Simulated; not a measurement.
## Sr2SO (P4/mmm), a sublattice moved along a line

All numbers below come from an electronic-structure code, DFT LDA, scalar-relativistic, plane waves, PAW. Settings: plane waves to 420 eV, k-mesh 8×8×6 (Γ-centred), Gaussian smearing 0.05 eV. No spin polarisation. Energies are free energies at this smearing, counted from the undisturbed cell; pressure is positive in compression.

Zero of the scan (as given, not relaxed at this level; it stands at -4.8 GPa, and it needn't be the usual structure):

```xyz
4
Lattice="4.0432 0.0000 0.0000 0.0000 4.0432 0.0000 0.0000 0.0000 5.7180" Properties=species:S:1:pos:R:3 pbc="T T T"
Sr    0.0000    0.0000    0.0000
Sr    2.0216    2.0216    2.8590
S     0.0000    0.0000    2.8590
O     2.0216    2.0216    0.0000
```

Every O atom is moved by x along the Cartesian unit vector (-0.707, -0.707, 0.000); the cell and all other atoms stay fixed.

(x (Å), ΔE (meV/cell)): (-0.2000, -5.3), (-0.1000, -1.6), (0.0000, 0.0), (0.0500, -0.4), (0.0750, -0.9), (0.1250, -2.4), (0.1500, -3.4), (0.1750, -4.3)

By symmetry 0.2000 repeats -0.2000, -0.1500 repeats 0.1500, 0.1000 repeats -0.1000, -0.0500 repeats 0.0500 in energy, with the opposite slope along the path. All sampled points lie below the start, which is a maximum along this line.

Timing: 7 of the runs behind this (LDA single point; inputs of 4 atoms) needed 3.8 to 6.9 s of wall time each (median 6.8 s), on one thread (processor not recorded). Launch command: `dft run input.yaml --threads 1 --pin off --max-ram 1228MiB --backend cpu --events-out ev --progress --plain --runs-dir out`. The program was a development build.
